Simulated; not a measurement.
**Stress against strain in YN**

```
CELL_PARAMETERS angstrom
0.00000 2.43850 2.43850
2.43850 0.00000 2.43850
2.43850 2.43850 0.00000
ATOMIC_POSITIONS crystal
Y 0.00000 0.00000 0.00000
N 0.50000 0.50000 0.50000
```

Atoms are numbered in the order listed.

The cell is COD entry 9008768, as deposited and not checked against the literature; nothing was relaxed.

Theory: DFT, PBE, all-electron LAPW, scalar-relativistic.

Sampling and basis: a Γ-centred 9×9×9 k mesh, Fermi–Dirac smearing of 0.03 eV, basis error target 0.5 meV/atom, no spin polarisation.

The strain is applied along the Cartesian axes of the cell as listed (the other components stay zero). Fractional coordinates are held (clamped ions).

σ is the change of stress from the unstrained cell, whose pressure is 2.99 GPa (positive in compression); in σ tension is positive, so slopes are stress–strain coefficients at that pressure.

Only quantities that a quadratic follows smoothly over the whole series are listed; rougher ones are left out.

```
    εzz  σzz (GPa)  σxx (GPa)
-0.0300     -12.27      -2.76
-0.0100      -3.63      -0.88
 0.0000       0.00       0.00
 0.0100       3.21       0.85
 0.0200       6.05       1.67
 0.0300       8.55       2.45
```

**Question.** Fit the series and read off the stiffness at zero strain.

**Answer.** Least-squares fits y = p0 + p1 x + p2 x² to the rows give σzz (GPa): p1 = 346, p2 = -2100; σxx (GPa): p1 = 86.8, p2 = -170. So C11 = 346 GPa and C12 = 87 GPa, which gives B = (C11 + 2 C12)/3 = 173 GPa.

**Question.** One run, at εzz = -0.0200, is withheld. Predict its row.

**Answer.** The fits give -7.76, -1.80; the run gave -7.71, -1.80.

Cost: 7 timed runs behind this (inputs of 2 atoms) took 13 to 18 s of wall time each (median 17 s), on one thread of Arm Neoverse V1 (where recorded). Launch command of the longest: `dft run input.yaml --threads 1 --pin off --max-ram 3072MiB --backend cpu --events-out ev --progress --plain --runs-dir out`. Some hosts were shared, and the program was a development build.
